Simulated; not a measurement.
Relaxed bulk ZrRh:

```yaml
crystal:
  lattice:
    - [3.29376, 0.00000, 0.00000]
    - [0.00000, 3.29376, 0.00000]
    - [0.00000, 0.00000, 3.29376]
  atoms:
    - { symbol: Zr, position: [0.50000, 0.50000, 0.50000] }
    - { symbol: Rh, position: [0.00000, 0.00000, 0.00000] }
```

Miller indices refer to the conventional cell of Pm-3m (No. 221), a = 3.294 Å, b = 3.294 Å, c = 3.294 Å, α = 90.00°, β = 90.00°, γ = 90.00°.

Level of theory: DFT PBE, scalar-relativistic, plane waves, PAW. Cutoff 420 eV, Gaussian smearing of 0.10 eV, no spin polarisation. A dipole correction acts along the normal.

A relaxed slab with low-index faces, about a nanometre thick, has these properties:

| Item | Value |
| --- | --- |
| Surface energy (mean of both faces) | 1.39 J/m² |
| Work function | 3.83 eV |

Task: Which low-index plane was cut, and which atoms end it?

Result: The (110) plane, with ZrRh in the top plane and ZrRh in the bottom one as cut, before relaxation. The planes from bottom to top: ZrRh, ZrRh, ZrRh, ZrRh, ZrRh.

Cost: 4 of the runs behind this (inputs of 2 to 10 atoms) needed 5 s to 5 min of wall time each, on one thread of Intel Xeon Platinum 8488C (Sapphire Rapids), where recorded. Some hosts were shared, so the times are rough. The program was a development build.
